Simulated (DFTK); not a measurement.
Here is a DFTK 0.8.2 calculation.

File run.jl:

```julia
using DFTK
using PseudoPotentialData
using Unitful, UnitfulAtomic
using LinearAlgebra, Printf
include("save.jl")
disable_threading()

lines     = readlines("SnAs.xyz")
cell_ang  = reshape(parse.(Float64, split(match(r"Lattice=\"([^\"]+)\"", lines[2])[1])), 3, 3)
lattice   = austrip(1u"Å") * cell_ang
symbols   = [Symbol(split(l)[1]) for l in lines[3:end]]
positions = [round.(cell_ang \ parse.(Float64, split(l)[2:4]); digits=9) for l in lines[3:end]]
pseudopotentials = PseudoFamily("cp2k.nc.sr.lda.v0_1.semicore.gth")
elements = Dict(s => ElementPsp(s, pseudopotentials) for s in unique(symbols))
atoms    = [elements[s] for s in symbols]

build_model(lattice, positions; symmetries=true) =
    model_DFT(lattice, atoms, positions;
              functionals=LDA(),
              temperature=austrip(0.05u"eV"),
              smearing=Smearing.FermiDirac(),
              symmetries)
Ecut  = 20.0  # hartree
kgrid = [8, 8, 8]
tol   = 1e-6
to_GPa = ustrip(uconvert(u"GPa", 1u"hartree/bohr^3"))

model = build_model(lattice, positions)
basis = PlaneWaveBasis(model; Ecut, kgrid)
display(basis)
scfres = self_consistent_field(basis;
                               tol,
                               nbandsalg=AdaptiveBands(model; n_bands_converge=9))
display(scfres.energies)
@printf "Fermi level: %.6f eV\n" ustrip(auconvert(u"eV", something(scfres.εF, NaN)))
forces = compute_forces_cart(scfres)
println("Forces (eV/Å)")
for (s, f) in zip(symbols, forces)
    @printf "%-3s %12.6f %12.6f %12.6f\n" s ustrip.(auconvert.(u"eV/Å", f))...
end
stress = compute_stresses_cart(scfres)
println("Stress (GPa)")
display(round.(stress * to_GPa; digits=4))
println("Levels at the first k-point (eV): ", round.(ustrip.(auconvert.(u"eV", scfres.eigenvalues[1][1:scfres.n_bands_converge])); digits=4))
save_scf!(scfres; forces, stress)

points = Dict("G" => [0.0, 0.0, 0.0], "K" => [0.375, 0.375, 0.75], "L" => [0.5, 0.5, 0.5], "U" => [0.625, 0.25, 0.625], "W" => [0.5, 0.25, 0.75], "X" => [0.5, 0.0, 0.5])
segments = [("G", "X", 7), ("X", "W", 4), ("W", "K", 3), ("K", "G", 7), ("G", "L", 6), ("L", "U", 4), ("U", "W", 3), ("W", "L", 5), ("L", "K", 4), ("U", "X", 3)]
kcoords = vcat([[points[a] + t * (points[b] - points[a]) for t in range(0, 1, n)] for (a, b, n) in segments]...)
bands = compute_bands(scfres, ExplicitKpoints(kcoords); n_bands=11, tol=1e-5)
for (k, ε) in zip(bands.basis.kpoints, bands.eigenvalues)
    @printf "%d %8.4f %8.4f %8.4f " k.spin k.coordinate...
    println(join([@sprintf("%9.4f", e) for e in ustrip.(auconvert.(u"eV", ε .- scfres.εF))]))
end
results["band_energies"] = rows(bands.eigenvalues); results["band_kpoints"] = rows(kcoords)
```

The input SnAs.xyz:

```xyz
2
Lattice="0.0000000000 2.8405000000 2.8405000000 2.8405000000 0.0000000000 2.8405000000 2.8405000000 2.8405000000 0.0000000000" Properties=species:S:1:pos:R:3 pbc="T T T"
Sn     0.0000000000      0.0000000000      0.0000000000
As     2.8405000000      2.8405000000      2.8405000000
```

Potentials or basis: cp2k.nc.sr.lda.v0_1.semicore.gth (LDA, GTH).

The run is started by

```bash
$ julia --threads=1 run.jl  # save.jl only writes the numbers to a file and isn't shown; printed stress counts tension as positive; times include loading and compiling
```

**Question.** Estimate the band gap on the k mesh.

**Answer.** None (metal or under the smearing width).

**Question.** Predict the pressure.

**Answer.** -1.2 GPa.

Levels at the corners of the path, in eV from the Fermi level:
```csv
point,band 1,band 2,band 3,band 4,band 5,band 6,band 7,band 8,band 9
Γ,-13.25,-2.54,-0.94,-0.94,-0.94,5.71,5.71,5.71,6.22
X,-10.60,-5.83,-5.53,-3.23,-3.23,2.85,7.81,7.81,9.37
W,-10.37,-7.10,-4.82,-4.82,1.06,2.28,6.30,6.30,9.08
K,-10.48,-7.22,-5.30,-2.60,-1.74,4.80,5.20,6.36,8.09
Γ,-13.25,-2.54,-0.94,-0.94,-0.94,5.71,5.71,5.71,6.22
L,-11.09,-8.54,-0.52,-0.52,1.04,1.45,1.45,2.57,10.08
U,-10.48,-7.22,-5.30,-2.60,-1.74,4.80,5.20,6.36,8.09
W,-10.37,-7.10,-4.82,-4.82,1.06,2.28,6.30,6.30,9.08
L,-11.09,-8.54,-0.52,-0.52,1.04,1.45,1.45,2.57,10.08
K,-10.48,-7.22,-5.30,-2.60,-1.74,4.80,5.20,6.36,8.09
U,-10.48,-7.22,-5.30,-2.60,-1.74,4.80,5.20,6.36,8.09
X,-10.60,-5.83,-5.53,-3.23,-3.23,2.85,7.81,7.81,9.37
```

Caveat: GTH potentials come without recommended cutoffs, and this one wasn't checked for convergence; spin-orbit coupling is left out, which moves the levels of the heavy elements.

Time and hardware: the LDA band structure behind this (2 atoms in its input) took 34 s on one thread of Intel Xeon Platinum 8488C (Sapphire Rapids). The host was shared with other jobs, which can slow a run.
